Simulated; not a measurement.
The system is Mg2Ge.

```
Ge Mg
1.0
     0.00000    3.18900    3.18900
     3.18900    0.00000    3.18900
     3.18900    3.18900    0.00000
Ge Mg
1 2
Direct
  0.00000 0.00000 0.00000
  0.75000 0.75000 0.75000
  0.25000 0.25000 0.25000
```

Base run:

```yaml
Program: an electronic-structure code
Functional: PBE
Potentials_or_basis: all-electron LAPW, scalar-relativistic
Cutoff: 178 eV (chosen from the basis error)
Basis_error_allowed: 0.002 eV/atom
k_mesh: 7 × 7 × 7
Occupations: fermi-dirac, width 0.05 eV
Spin: no spin polarisation
```

Its results: band gap on the k mesh 0.28 eV, indirect (least direct gap 1.06 eV); pressure 1.0 GPa.

Task: The run is repeated on the same cell with these changes: functional from PBE to PBEsol. What comes out?

Result: Band gap on the k mesh 0.22 eV, indirect (least direct gap 1.00 eV); pressure -0.4 GPa.

PBEsol binds more tightly than PBE, so the same cell stands under less pressure.

Caveats: the mesh misses the band edges, which the band path finds closer together.

Wall-clock times with 3 atoms in the input: PBEsol band structure, 5.5 s; PBE band structure, 5.7 s. They ran on 2 threads of AMD EPYC 7R43 (Zen 3). Each time covers all that its run computed. The hosts were shared with other jobs. The program was a development build.
